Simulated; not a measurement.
This Ta2Si structure is the end of a relaxation. It was relaxed at this level from a Materials Project cell.

Level of theory: DFT PBE, scalar-relativistic, plane waves, PAW. Cutoff 420 eV, Γ-centred mesh, Gaussian smearing, no spin polarisation.

```
CELL_PARAMETERS angstrom
-3.09632 3.09632 2.54127
3.09632 -3.09632 2.54127
3.09632 3.09632 -2.54127
ATOMIC_POSITIONS crystal
Ta 0.66332 0.83668 0.50000
Ta 0.83668 0.33668 0.17337
Ta 0.33668 0.16332 0.50000
Ta 0.16332 0.66332 0.82663
Si 0.25000 0.25000 0.00000
Si 0.75000 0.75000 0.00000
```

The zero of energy is the elements' standard structures at the same level; no fitted shifts are applied.

(1) What space group does it have?

(2) How far does it lie from the elements in energy?

(3) Is it a metal?

## Answers

(1) I4/mcm (No. 140). Conventional cell: a = 6.193 Å, c = 5.083 Å. Ta has 4 Si at 2.64 Å, 3 Ta at 2.86–2.96 Å and 8 Ta at 3.25–3.28 Å; around Si lie 2 Si at 2.54 Å and 8 Ta at 2.64 Å.

(2) −0.56 eV/atom. A negative formation energy is needed for stability but isn't enough: competing phases decide.

(3) Yes, bands cross the Fermi level on the 10×10×10 mesh.

The last run used a 10×10×10 mesh for its 6-atom cell and Gaussian smearing of 0.10 eV. Spin–orbit coupling, which can matter for Ta, is left out. A later test with randomly moved atoms came back to the same energy, though modes that don't fit the test's cell weren't probed.

Wall-clock times with 6 atoms in the input, where recorded: PBE single point, 6.4 s; PBE cell relaxation, 4.1 min. They ran on one thread of Intel Xeon at 2.5 GHz (Skylake/Cascade Lake). Launch command: `dft run input.yaml --threads 1 --pin off --max-ram 2560MiB --backend cpu --events-out ev --progress --plain --runs-dir out`. The times give a sense of scale, and aren't a controlled comparison. The hosts were shared with other jobs. The program was a development build.
